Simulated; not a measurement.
# Al2O3 (R3m): further runs

One crystal, Al2O3, is run at these levels: PBEsol; tasks: relaxation of cell and atoms.

Program: an electronic-structure code. These are calculated values, not measurements. Logs are shortened: lines on timing, memory, paths and dates and some standing lists are left out, and cuts for length are marked.

## 1. Starting point

It takes space group R3m (No. 160, trigonal). Conventional cell: a = 3.002 Å, b = 3.002 Å, c = 17.300 Å, α = 90.00°, β = 90.00°, γ = 120.00°. Al (site symmetry 3m) is surrounded by 5 O at 1.73 to 1.96 Å. Al (site symmetry 3m) is surrounded by 6 O at 1.96 to 1.98 Å. Around O (site symmetry 3m) lie 4 Al at 1.96 Å. O (site symmetry 3m) has 4 Al at 1.92 to 1.98 Å as nearest neighbours. Around O (site symmetry 3m) lie 3 Al at 1.73 Å.

Measurements of this composition are mostly on another form, of space group No. 167.

## 2. Relaxation of cell and atoms, PBEsol, target pressure 10 GPa, at which the enthalpy is minimised

input.yaml

```yaml
crystal:
  lattice:
    - [1.500843248, 0.8665122532, 5.76671378]
    - [-1.500843248, 0.8665122532, 5.76671378]
    - [0.0, -1.7330245065, 5.76671378]
  atoms:
    - { symbol: Al, position: [0.30673961, 0.30673961, 0.30673961] }
    - { symbol: Al, position: [0.80706128, 0.80706128, 0.80706128] }
    - { symbol: O, position: [0.19349481, 0.19349481, 0.19349481] }
    - { symbol: O, position: [0.41787587, 0.41787587, 0.41787587] }
    - { symbol: O, position: [0.97182741, 0.97182741, 0.97182741] }
hamiltonian:
  xc: pbesol
  pseudopotentials: { kind: paw }
kpoints:
  mp_grid: { grid: [10, 10, 10] }
scf:
  occupations: { method: fermi_dirac, width: 0.05 }
output:
  forces: true
  stress: true
  eigenvalues: true
relax:
  f_tol: 0.01
  max_steps: 40
  cell: { stress_tol: 0.05, p_target: 10.0 }
```

Potentials or basis: built-in PAW.

Launch:

```sh
> dft run input.yaml --threads 2 --pin off --max-ram 5632MiB --backend cpu --events-out ev --progress --plain --runs-dir out
```

Log:

```text
Warning: RAYON_NUM_THREADS=2 ignored (pool sized by the plan → 2); use --threads N
basis.fft_grid_basis auto: the FFT boxes are laid along the combinations [[1, 0, -1], [0, 1, -1], [0, 0, 1]] of the cell's own vectors, 3.002, 3.002 and 6.021 Å long. The dense box has 24×24×45 points. Along the cell's own vectors, as sized, it would have 45×45×45, 3.52 times as many. Of the 6 symmetry operations that the crystal satisfies within crystal.symmetry.tolerance (time reversal apart; of a slab, those that keep its plane) the dense box along the cell's own vectors carries 6, and the one as laid loses 4 of those. basis.fft_grid_basis: typed keeps the cell's own vectors: state it where this run's energies or levels are differenced outside the engine with another run's, or held beside a run that keeps those vectors.
Engine: dft, x86_64-unknown-linux-gnu
Pseudopotentials: kind: paw
Pseudopotential: Al, paw, valence charge 3, recommended cutoff 420 eV (normal), Al.paw
Pseudopotential: O, paw, valence charge 6, recommended cutoff 420 eV (normal), O.paw
Functional definition: PBEsol
  exchange = pbesol_x
  correlation = pbesol_c
Crystal: 5 atoms, lattice volume = 44.998 Å³
Basis set: ecut = 420 eV, 841 PW (Γ), FFT grids on a1−a3, a2−a3, a3, exchange–correlation on 48×48×90 points (8 copies of the dense FFT grid, shifted against one another)
Bands: 17, of which v1, the nominal top of the filled ones, is band 12 counted from 1 (11 counted from 0)
Symmetry: 6 space group operations
Space group: R3m (ITA 160), of the structure as read, at distance tolerance 3.6e-5 Å
k-points: 116 of 1000 (time reversal used)
Non-local potential: Al, projectors of the file, l = 0: 2, l = 1: 2, l = 2: 1
Non-local potential: O, projectors of the file, l = 0: 2, l = 1: 2, l = 2: 1
PAW form: soft (Blöchl's): semilocal exchange-correlation on the pseudo side does not see the compensation charge
PAW frozen core: Al, regenerated for the run's functional, and the local potential with it (the file was generated under x = pbe(κ = 0.804, μ = 0.2195149727645171), c = pbe(β = 0.06672455060314922))
PAW frozen core: O, regenerated for the run's functional, and the local potential with it (the file was generated under x = pbe(κ = 0.804, μ = 0.2195149727645171), c = pbe(β = 0.06672455060314922))
PAW one-centre angular grid: Al, 110 points (default); XC on 64 Gauss nodes
PAW one-centre angular grid: O, 110 points (default); XC on 64 Gauss nodes
Initial density: superposition of atomic densities (neutral atoms: chi_scale 0, normalization atom), corrected by the library's trained network
Initial wavefunctions: pseudopotential atomic-orbital guess
Functional: x = pbesol(κ = 0.804, μ = 0.12345679012345678), c = pbesol(β = 0.046)
SCF iter   1: F=—  HF=-2738.900335 eV  |F-HF|=—  |Δ(HF+E_count)|=         —  Δρ=1.42e-2  dr2=7.08e-2  ethr=1.77e-3  ⟨swp⟩=5.8  Hψ=11358  notcnv=0
preconditioner: auto → none  [insulator: Δε(μ)=4.047 eV  Ē_g=16.546 eV  σ=0.050 eV  W_gap=1.00  n_scr=10 (ndim 8)  ℏωp=27.1 eV  f_vac=0.000  D(μ)=0.00/eV (n_scr^D=0)  ε∞_Penn≈3.7]
SCF iter   2: F=—  HF=-2738.879711 eV  |F-HF|=—  |Δ(HF+E_count)|=   2.06e-2  Δρ=1.71e-3  dr2=1.37e-3  ethr=2.95e-4  ⟨swp⟩=2.9  Hψ=4581  notcnv=0  defer=110
SCF iter   3: F=—  HF=-2738.879526 eV  |F-HF|=—  |Δ(HF+E_count)|=   1.86e-4  Δρ=6.80e-4  dr2=1.15e-4  ethr=5.73e-6  ⟨swp⟩=2.7  Hψ=2988  notcnv=0  defer=116
SCF iter   4: F=—  HF=-2738.879541 eV  |F-HF|=—  |Δ(HF+E_count)|=   1.58e-5  Δρ=8.05e-5  dr2=2.23e-6  ethr=4.81e-7  ⟨swp⟩=2.0  Hψ=2979  notcnv=0  defer=114
SCF iter   5: F=—  HF=-2738.879513 eV  |F-HF|=—  |Δ(HF+E_count)|=   2.84e-5  Δρ=1.47e-5  dr2=4.68e-8  ethr=9.28e-9  ⟨swp⟩=2.0  Hψ=2894  notcnv=0  defer=113
SCF iter   6: F=-2738.879513 eV  HF=-2738.879513 eV  |F-HF|=1.82e-9  |Δ(HF+E_count)|=   5.86e-9  Δρ=4.19e-6  dr2=4.82e-9  ethr=1.95e-10  ⟨swp⟩=6.0  Hψ=9829  notcnv=0
SCF 1 converged in 6 iterations: F = -2738.879513 eV  dr2 = 4.82e-9
relax step   1: F+E_penalty+E_count = -2738.87951296 eV  Δ(F+E_penalty+E_count) = +0.000e0 eV  max|allowed force component| = 6.124e-2 eV/Å  Δτ_max = 0.0000 Å  P = +2.534 GPa  Ω = 44.998 Å³  (6 SCF iters, dr2 threshold 1.00e-7 eV, accepted)
[... 27 lines left out ...]
relax step   7: F+E_penalty+E_count = -2738.82822701 eV  Δ(F+E_penalty+E_count) = +2.543e-3 eV  max|allowed force component| = 5.063e-4 eV/Å  Δτ_max = 0.0001 Å  P = +9.996 GPa  Ω = 43.622 Å³  energy of the carried Pulay correction = +2.628e-4 eV  (6 SCF iters, dr2 threshold 2.11e-7 eV, accepted)
[... 10 lines left out ...]
relax step   8: F+E_penalty+E_count = -2738.82795206 eV  Δ(F+E_penalty+E_count) = +2.749e-4 eV  max|allowed force component| = 4.970e-4 eV/Å  Δτ_max = 0.0000 Å  P = +9.990 GPa  Ω = 43.622 Å³  stress off target by 1.64e-2 GPa  SCF on the basis re-selected at this cell (its energy is not comparable with the rows above)  (6 SCF iters)
basis re-selected at this cell: Δ(F+E_penalty+E_count) = +2.749e-4 eV, ΔP = -0.007 GPa vs the last step (what re-selecting the basis moved, of the pressure what is left beyond the Pulay correction that the steps carried, after the strain that the cell walked since its last selection, with what the two solves' SCF thresholds leave and, on support functions, any second-order correction that the steps lacked; it is no measure of the basis error at this ecutwfc). This SCF's stress stands 1.64e-2 GPa from its target on what of the cell is left free (relax.cell.stress_tol is 5.00e-2 GPa) and its largest allowed force component is 4.97e-4 eV/Å (relax.f_tol is 1.00e-2 eV/Å): within both
SCF converged after 6 iterations
Free energy (F): -2738.827952 eV
Harris-Foulkes:  -2738.827952 eV  (|F-HF|=2.73e-12)
Internal energy: -2738.827952 eV  (E = F + TS)
E sigma→0 (E₀):  -2738.827952 eV
Fermi energy:    10.384531 eV
--- Per-component energies (eV) ---
  E_band       = 24.710818
  E_kinetic    = 591.303690
  E_local      = -1015.209965  (includes V_loc(G=0)·N_el)
  E_nonlocal   = 164.529497
  E_hartree    = 373.993820
  E_xc         = -303.151950
  E_vxc        = -346.518503  (∫ρ·V_xc dr)
  E_paw        = -1369.211706  (= ΣΔE_a)
  E_vpaw       = -117.389148  (= ΣTr[D̂ρ^β])
  E_aug_tail   = 0.007577  (compensation charges beyond the density's cutoff)
  E_ewald      = -1181.233056
  E_core_change = 0.144142  (= ΣΔE_core)
  E_smearing   = -0.000000  (= −TS)
  E_closure    = 0.000000  (closes the sum)
  Σ components = -2738.827952   (vs F -2738.827952, Δ=0.00e0)
--- Forces (eV/Å), atoms counted from 1 ---
  atom   1  Al     0.00000000     0.00000000     0.00000032
  atom   2  Al     0.00000000    -0.00000000     0.00012728
  atom   3  O      0.00000000    -0.00000000     0.00005532
  atom   4  O      0.00000000     0.00000000    -0.00049514
  atom   5  O     -0.00000000    -0.00000000     0.00032135
  max |Σ_I F_I| component: 9.13e-6 eV/Å
--- Stress (GPa, compression-positive) ---
        9.992680       0.000000      -0.000000
        0.000000       9.992680       0.000000
       -0.000000       0.000000       9.983639
  P = ⅓ Tr σ = 9.9897 GPa (99.897 kbar)
--- Band table (eV; the first three rows and the last of 116) ---
  k-point 0: bands = ["-11.8306", "-9.9794", "-8.8561", "2.9466", "3.5641", "4.2287", "4.2287", "6.0962", "6.0962", "7.0533", "7.0533", "8.1644", "12.5868", "15.8723", "16.1541", "20.7468", "20.7468"]
  k-point 1: bands = ["-11.7195", "-9.9228", "-8.8095", "2.6842", "3.4668", "4.1622", "4.2207", "5.9289", "5.9718", "6.6679", "7.0635", "8.0190", "13.1528", "16.2054", "16.3826", "20.4040", "21.0630"]
  k-point 2: bands = ["-11.4072", "-9.7659", "-8.7017", "2.0722", "3.1051", "3.9960", "4.0919", "5.3441", "5.6851", "6.3029", "7.0566", "7.6697", "14.2467", "16.5013", "17.1791", "19.7356", "20.4646"]
  k-point 115: bands = ["-11.5133", "-10.7476", "-8.3221", "1.8554", "4.2092", "4.2092", "5.9175", "6.1841", "6.1841", "6.3463", "6.9822", "6.9822", "14.0209", "14.8265", "15.8287", "20.6631", "20.6631"]
--- Relaxed structure (6 steps of the walk, 6 accepted, 2 SCFs on fresh bases) ---
  F+E_penalty+E_count = -2738.82795206 eV   max|allowed force component| = 4.970e-4 eV/Å   (the final SCF, on the basis selected at the relaxed cell)
  cell:  # Å, volume = 43.6219 Å³
    - [1.4891267457436004, 0.8597477274961264, 5.678723926759843]
    - [-1.4891267457436004, 0.8597477274961264, 5.678723926759843]
    - [1.0013509616069253e-18, -1.7194954550414894, 5.678723926752388]
  atoms:
    - { symbol: Al, position: [0.30659424478087405, 0.30659424478087405, 0.3065942447808741] }
    - { symbol: Al, position: [0.8070537627140597, 0.8070537627140597, 0.8070537627140598] }
    - { symbol: O, position: [0.1937285744559679, 0.1937285744559679, 0.19372857445596792] }
    - { symbol: O, position: [0.4178129384293682, 0.4178129384293682, 0.41781293842936823] }
    - { symbol: O, position: [0.9718094596197296, 0.9718094596197296, 0.9718094596197296] }
```

Wall time 17 s (2 threads of Intel Xeon 6975P-C (Granite Rapids), shared host); peak memory 0.47 GiB.

What came out:

* Free energy: -2738.8280 eV
* Relaxed volume: 8.72 Å³/atom
* Relaxed cell: a = 5.933 Å, b = 5.933 Å, c = 5.933 Å, α = 29.07°, β = 29.07°, γ = 29.07°
* Space group after relaxing (to 0.05 Å): R3m (No. 160)
* Energy change on relaxing (the enthalpy is what falls): +10.3 meV/atom
* Ionic steps: 8
* Pressure after relaxing: 10.0 GPa
* Band gap on the k mesh: 4.42 eV, direct

The path:
```tsv
step	energy change (eV)	largest force (eV/Å)	volume (Å³)
1	0.0000	0.0612	45.00
2	0.0138	0.0794	44.31
3	0.0441	0.0224	43.64
4	0.0423	0.0114	43.67
5	0.0424	0.0029	43.67
6	0.0487	0.0031	43.67
7	0.0513	0.0005	43.62
8	0.0516	0.0005	43.62
```

Final structure:
```cif
data_structure
_symmetry_space_group_name_H-M 'P 1'
_symmetry_Int_Tables_number 1
_cell_length_a 5.9333
_cell_length_b 5.9333
_cell_length_c 5.9333
_cell_angle_alpha 29.071
_cell_angle_beta 29.071
_cell_angle_gamma 29.071
_cell_volume 43.62
loop_
_atom_site_label
_atom_site_type_symbol
_atom_site_fract_x
_atom_site_fract_y
_atom_site_fract_z
_atom_site_occupancy
Al1 Al 0.30659 0.30659 0.30659 1
Al2 Al 0.80705 0.80705 0.80705 1
O1 O 0.19373 0.19373 0.19373 1
O2 O 0.41781 0.41781 0.41781 1
O3 O 0.97181 0.97181 0.97181 1
```

Levels at points of the mesh, in eV from the valence-band top:
| k point | band 8 | band 9 | band 10 | band 11 | band 12 | band 13 | band 14 | band 15 | band 16 | band 17 |
| --- | --- | --- | --- | --- | --- | --- | --- | --- | --- | --- |
| (0.00, 0.00, 0.00) | -2.07 | -2.07 | -1.11 | -1.11 | 0.00 | 4.42 | 7.71 | 7.99 | 12.58 | 12.58 |
| (0.00, 0.00, -0.50) | -3.12 | -3.09 | -2.49 | -1.22 | -0.89 | 6.91 | 8.10 | 9.73 | 11.73 | 12.54 |
| (0.00, -0.50, -0.50) | -2.73 | -2.68 | -2.49 | -1.56 | -1.24 | 6.68 | 8.20 | 9.30 | 12.02 | 12.75 |
| (-0.50, -0.50, -0.50) | -1.98 | -1.98 | -1.82 | -1.18 | -1.18 | 5.86 | 6.66 | 7.66 | 12.50 | 12.50 |

Caveat: the plane-wave basis is chosen anew once the cell has moved, so the energies of steps on either side of that aren't comparable; the pressure holds a Pulay correction of +0.9 GPa for the finite cutoff; the PAW data sets come from PBE, with cores solved anew for the run's functional, which leaves a small shift of forces and pressure.

## 3. Relaxation of cell and atoms, PBEsol, target pressure 20 GPa, at which the enthalpy is minimised

Changes to input.yaml since step 2:

```diff
@@ -25,2 +25,2 @@
   max_steps: 40
-  cell: { stress_tol: 0.05, p_target: 10.0 }
+  cell: { stress_tol: 0.05, p_target: 20.0 }
```

Potentials or basis: built-in PAW.

Launch:

```sh
> dft run input.yaml --threads 2 --pin off --max-ram 5632MiB --backend cpu --events-out ev --progress --plain --runs-dir out
```

Run time: 20 s. Hardware: 2 threads of Intel Xeon 6975P-C (Granite Rapids), shared host; peak memory 0.47 GiB.

Results (log left out):

```yaml
Free_energy: -2738.6853 eV
Relaxed_volume: 8.42 Å³/atom
Relaxed_cell: a = 5.851 Å, b = 5.851 Å, c = 5.851 Å, α = 29.16°, β = 29.16°, γ = 29.16°
Space_group_after_relaxing_to_0.05_Å: R3m (No. 160)
Energy_change_on_relaxing_the_enthalpy_is_what_falls: +38.8 meV/atom
Ionic_steps: 9
Pressure_after_relaxing: 20.0 GPa
Band_gap_on_the_k_mesh: 4.73 eV, direct
```

The path:
```csv
step,energy change (eV),largest force (eV/Å),volume (Å³)
1,0.0000,0.0612,45.00
2,0.0572,0.1220,43.43
3,0.1869,0.0498,42.05
4,0.1728,0.0179,42.17
5,0.1732,0.0163,42.16
6,0.1735,0.0014,42.16
7,0.1847,0.0016,42.16
8,0.1938,0.0003,42.08
9,0.1942,0.0003,42.08
```

Final structure:
```xyz
5
Lattice="1.4730 0.8504 5.5988 -1.4730 0.8504 5.5988 0.0000 -1.7009 5.5988" Properties=species:S:1:pos:R:3 pbc="T T T"
Al    0.0000    0.0000    5.1485
Al    0.0000    0.0000   13.5556
O     0.0000    0.0000    3.2560
O     0.0000    0.0000    7.0169
O     0.0000    0.0000   16.3232
```

Levels at points of the mesh, in eV from the valence-band top:
| k point | band 10 | band 11 | band 12 | band 13 | band 14 | band 15 |
| --- | --- | --- | --- | --- | --- | --- |
| (0.00, 0.00, 0.00) | -1.18 | -1.18 | 0.00 | 4.73 | 7.88 | 8.30 |
| (0.00, 0.00, -0.50) | -2.61 | -1.30 | -0.91 | 7.05 | 8.25 | 10.04 |
| (0.00, -0.50, -0.50) | -2.59 | -1.67 | -1.28 | 6.78 | 8.38 | 9.57 |
| (-0.50, -0.50, -0.50) | -1.82 | -1.26 | -1.26 | 6.10 | 7.00 | 7.84 |

Caveat: the plane-wave basis is chosen anew once the cell has moved, so the energies of steps on either side of that aren't comparable; the pressure holds a Pulay correction of +0.9 GPa for the finite cutoff; the PAW data sets come from PBE, with cores solved anew for the run's functional, which leaves a small shift of forces and pressure. A k mesh can miss the band edges.

## 4. Relaxation of cell and atoms, PBEsol, target pressure 30 GPa, at which the enthalpy is minimised

Changes to input.yaml since step 3:

```diff
@@ -25,2 +25,2 @@
   max_steps: 40
-  cell: { stress_tol: 0.05, p_target: 20.0 }
+  cell: { stress_tol: 0.05, p_target: 30.0 }
```

Launch:

```sh
> dft run input.yaml --threads 2 --pin off --max-ram 5632MiB --backend cpu --events-out ev --progress --plain --runs-dir out
```

Wall time 19 s (2 threads of Intel Xeon 6975P-C (Granite Rapids), shared host); peak memory 0.47 GiB.

Results (log left out):

- Free energy: -2738.4818 eV
- Relaxed volume: 8.15 Å³/atom
- Relaxed cell: a = 5.781 Å, b = 5.781 Å, c = 5.781 Å, α = 29.23°, β = 29.23°, γ = 29.23°
- Space group after relaxing (to 0.05 Å): R3m (No. 160)
- Energy change on relaxing (the enthalpy is what falls): +79.5 meV/atom
- Ionic steps: 8
- Pressure after relaxing: 30.0 GPa
- Band gap on the k mesh: 5.00 eV, direct

The path:
```
step  energy change (eV)  largest force (eV/Å)  volume (Å³)
   1              0.0000                0.0612        45.00
   2              0.1301                0.1641        42.56
   3              0.4066                0.0803        40.65
   4              0.3686                0.1922        40.86
   5              0.3673                0.0052        40.86
   6              0.3809                0.0052        40.86
   7              0.3971                0.0012        40.77
   8              0.3977                0.0012        40.77
```

Final structure:
```xyz
5
Lattice="1.4588 0.8423 5.5303 -1.4588 0.8423 5.5303 0.0000 -1.6845 5.5303" Properties=species:S:1:pos:R:3 pbc="T T T"
Al    0.0000    0.0000    5.0847
Al    0.0000    0.0000   13.3896
O     0.0000    0.0000    3.2175
O     0.0000    0.0000    6.9302
O     0.0000    0.0000   16.1234
```

Levels at points of the mesh, in eV from the valence-band top:
```csv
k point,band 10,band 11,band 12,band 13,band 14,band 15
"(0.00, 0.00, 0.00)",-1.25,-1.25,0.00,5.00,8.03,8.57
"(0.00, 0.00, -0.50)",-2.72,-1.36,-0.93,7.17,8.38,10.31
"(0.00, -0.50, -0.50)",-2.69,-1.77,-1.32,6.86,8.52,9.80
"(-0.50, -0.50, -0.50)",-1.82,-1.33,-1.33,6.32,7.31,8.00
```

Caveat: the plane-wave basis is chosen anew once the cell has moved, so the energies of steps on either side of that aren't comparable; the pressure holds a Pulay correction of +1.0 GPa for the finite cutoff; the PAW data sets come from PBE, with cores solved anew for the run's functional, which leaves a small shift of forces and pressure.

## 5. The runs side by side

```tsv
cell	target pressure (GPa)	gap on the mesh (eV)	pressure (GPa)
relaxed to 10 GPa	10	4.42	10.0
relaxed to 20 GPa	20	4.73	20.0
relaxed to 30 GPa	30	5.00	30.0
```

Alike in all rows: task relaxation of cell and atoms; level PBEsol; potentials or basis built-in PAW; no spin polarisation; k mesh 10 × 10 × 10; cutoff (eV) 420; smearing fermi-dirac 0.05 eV.

Caveats: the plane-wave basis is chosen anew once the cell has moved, so the energies of steps on either side of that aren't comparable; the PAW data sets come from PBE, with cores solved anew for the run's functional, which leaves a small shift of forces and pressure.

Absolute energies hang on the potentials; compare differences alone.
